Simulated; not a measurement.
A plane-wave DFT run (scalar-relativistic PAW potentials unless the input names others): input and command.

```yaml
crystal:
  lattice:
    - [2.806492665, 0.0, 0.0]
    - [-1.4032463325, 2.4304939434, 0.0]
    - [0.0, 0.0, 4.4403913644]
  atoms:
    - { symbol: Pt, position: [0.66666667, 0.33333333, 0.77086753] }
    - { symbol: Pt, position: [0.33333333, 0.66666667, 0.22913247] }
basis:
  ecutwfc: 420
kpoints:
  mp_grid: { grid: [15, 15, 8] }
hamiltonian:
  xc: pbesol
scf:
  occupations: { method: gaussian, width: 0.1 }
  convergence: { dr2_threshold: 1.0e-20 }
  max_iter: 75
output:
  forces: true
  eigenvalues: true
  stress: true
```

```bash
dft run input.yaml --threads 1 --pin off --max-ram 1331MiB --backend cpu --events-out ev --progress --plain --runs-dir out
```

Abridged log:
```
Pseudopotentials: kind: paw
Pseudopotential: Pt, paw, valence charge 18, recommended cutoff 420 eV (normal)
Functional definition: PBEsol
Crystal: 2 atoms, lattice volume = 30.289 Å³
Basis set: ecut = 420 eV, 603 PW (Γ), exchange–correlation on 40×40×60 points (8 copies of the dense FFT grid, shifted against one another)
Bands: 22, of which v1, the nominal top of the filled ones, is band 18 counted from 1 (17 counted from 0)
Symmetry: 12 space group operations
Space group: P-3m1 (ITA 164), of the structure as read, at distance tolerance 3.1e-5 Å
k-points: 192 of 1800
Initial density: superposition of atomic densities (neutral atoms: chi_scale 0, normalization atom), corrected by the library's trained network
Initial wavefunctions: pseudopotential atomic-orbital guess
Functional: x = pbesol(κ = 0.804, μ = 0.12345679), c = pbesol(β = 0.046)
SCF iter   1: F=—  HF=-24767.196236 eV  |F-HF|=—  |Δ(HF+E_count)|=         —  Δρ=8.20e-3  dr2=1.32e-2  ethr=1.77e-3  ⟨swp⟩=5.0  Hψ=16441  notcnv=0
SCF iter   2: F=—  HF=-24767.196138 eV  |F-HF|=—  |Δ(HF+E_count)|=   9.79e-5  Δρ=4.68e-3  dr2=4.31e-3  ethr=3.67e-5  ⟨swp⟩=2.1  Hψ=6854  notcnv=0
SCF iter   3: F=—  HF=-24767.195447 eV  |F-HF|=—  |Δ(HF+E_count)|=   6.90e-4  Δρ=2.85e-4  dr2=2.19e-5  ethr=1.20e-5  ⟨swp⟩=2.0  Hψ=6053  notcnv=0
SCF iter   4: F=—  HF=-24767.195452 eV  |F-HF|=—  |Δ(HF+E_count)|=   4.41e-6  Δρ=2.27e-4  dr2=5.30e-5  ethr=6.07e-8  ⟨swp⟩=2.6  Hψ=8432  notcnv=0
SCF iter   5: F=—  HF=-24767.195437 eV  |F-HF|=—  |Δ(HF+E_count)|=   1.52e-5  Δρ=4.15e-5  dr2=6.68e-7  ethr=6.07e-8  ⟨swp⟩=2.0  Hψ=6146  notcnv=0
SCF iter   6: F=—  HF=-24767.195437 eV  |F-HF|=—  |Δ(HF+E_count)|=   9.14e-7  Δρ=7.45e-6  dr2=7.63e-9  ethr=1.86e-9  ⟨swp⟩=2.0  Hψ=6119  notcnv=0
SCF iter   7: F=—  HF=-24767.195437 eV  |F-HF|=—  |Δ(HF+E_count)|=   1.03e-9  Δρ=1.50e-6  dr2=3.68e-10  ethr=2.12e-11  ⟨swp⟩=2.5  Hψ=7839  notcnv=0
SCF iter   8: F=—  HF=-24767.195437 eV  |F-HF|=—  |Δ(HF+E_count)|=  5.82e-11  Δρ=2.04e-7  dr2=2.77e-12  ethr=1.02e-12  ⟨swp⟩=2.0  Hψ=6061  notcnv=0
SCF iter   9: F=—  HF=-24767.195437 eV  |F-HF|=—  |Δ(HF+E_count)|=  1.46e-11  Δρ=2.18e-8  dr2=4.42e-14  ethr=7.69e-15 (applied; sched 1.00e-12)  ⟨swp⟩=2.0  Hψ=6058  notcnv=0
SCF iter  10: F=—  HF=-24767.195437 eV  |F-HF|=—  |Δ(HF+E_count)|=  1.09e-11  Δρ=2.10e-9  dr2=4.24e-16  ethr=1.23e-16 (applied; sched 1.00e-12)  ⟨swp⟩=2.4  Hψ=6943  notcnv=0
SCF iter  11: F=—  HF=-24767.195437 eV  |F-HF|=—  |Δ(HF+E_count)|=  7.28e-12  Δρ=2.62e-10  dr2=1.12e-17  ethr=1.18e-18 (applied; sched 1.00e-12)  ⟨swp⟩=2.7  Hψ=7375  notcnv=0
SCF iter  12: F=—  HF=-24767.195437 eV  |F-HF|=—  |Δ(HF+E_count)|=  7.28e-12  Δρ=1.79e-11  dr2=5.10e-20  ethr=9.19e-19 (applied; sched 1.00e-12)  ⟨swp⟩=1.0  Hψ=4224  notcnv=0
SCF iter  13: F=-24767.195437 eV  HF=-24767.195437 eV  |F-HF|=1.46e-11  |Δ(HF+E_count)|=  1.09e-11  Δρ=3.66e-12  dr2=3.72e-21  ethr=1.00e-12  ⟨swp⟩=1.0  Hψ=4992  notcnv=0
SCF 1 converged in 13 iterations: F = -24767.195437 eV  dr2 = 3.72e-21
SCF converged after 13 iterations
Free energy (F): -24767.195437 eV
Harris-Foulkes:  -24767.195437 eV  (|F-HF|=1.46e-11)
Internal energy: -24767.172376 eV  (E = F + TS)
E sigma→0 (E₀):  -24767.183907 eV
Entropy (-TS):   -0.023061 eV (-11.531 meV/atom)
Fermi energy:    23.165702 eV
--- Forces (eV/Å), atoms counted from 1 ---
  atom   1  Pt     0.00000000     0.00000000    -2.69721865
  atom   2  Pt     0.00000000     0.00000000     2.69721865
--- Stress (GPa, compression-positive) ---
        2.661337       0.000000       0.000000
        0.000000       2.661337       0.000000
        0.000000       0.000000      13.914725
  P = ⅓ Tr σ = 6.4125 GPa (64.125 kbar)
```

One setting here is needlessly strict: a threshold far tighter than needed (scf.convergence.dr2_threshold: not typed → 1e-20). It leaves the result as it was and can only cost iterations: the run converged in 13 SCF iterations (reference: 6) with an energy at zero smearing within 0.01 meV/atom of the reference's, pressure 6.41 GPa, largest force 2.697 eV/Å, no gap on the mesh. A reference run from the same start on usual settings converged with pressure 6.41 GPa, largest force 2.697 eV/Å, no gap on the mesh.

Of two timed runs behind this (inputs of 2 atoms), the shorter took 14 s of wall time and the longer 16 s, on one thread (processor not recorded). For example: PBEsol single point, 14 s. The program was a development build.
